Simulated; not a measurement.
## Al2Au under changes of volume

One of the cells (18.000 Å³/atom); the others are scaled copies at fixed shape and fractional positions:

```
Au Al
1.0
     0.00000    3.00000    3.00000
     3.00000    0.00000    3.00000
     3.00000    3.00000    0.00000
Au Al
1 2
Direct
  0.00000 0.00000 0.00000
  0.75000 0.75000 0.75000
  0.25000 0.25000 0.25000
```

| Quantity | Value |
| --- | --- |
| Program | unnamed code |
| Functional | r2SCAN |
| Potentials or basis | all-electron LAPW, scalar-relativistic |
| Cutoff | 228 eV (chosen from the basis error) |
| Basis error allowed | 0.002 eV/atom |
| k mesh | 8 × 8 × 8 |
| Occupations | fermi-dirac, width 0.05 eV |
| Spin | no spin polarisation |

```csv
volume (Å³/atom),energy over the lowest point (meV/atom),pressure (GPa)
16.920,31.05,9.2
17.280,14.08,6.0
17.640,3.98,3.1
18.000,0.00,0.6
18.360,1.49,-1.7
18.720,7.83,-3.7
19.080,?,?
```

Task: What does the run at 19.080 Å³/atom give?

Result: Energy over the lowest point 18.45 meV/atom; pressure -5.5 GPa.

Worked out: A Birch-Murnaghan fit of order 3 (a polynomial in V^(-2/3)) to the other rows has its minimum at 18.08 Å³/atom with B0 = V·E''(V) = 119 GPa and B' = 4.8. It gives 18.51 meV/atom at 19.080 Å³/atom, against the run's 18.45, and -dE/dV = -5.6 GPa, against -5.5.

Energies are extrapolated to zero smearing.

The runs don't all hold the same shells in valence.

Cost: 7 timed runs behind this (r2SCAN single point; inputs of 3 atoms) took 8.5 to 11 s of wall time each (median 11 s), on 2 threads of Arm Neoverse V1. Launch command: `dft run input.yaml --threads 2 --pin off --max-ram 8192MiB --backend cpu --events-out ev --progress --plain --runs-dir out`. The hosts were shared with other jobs. The program was a development build.
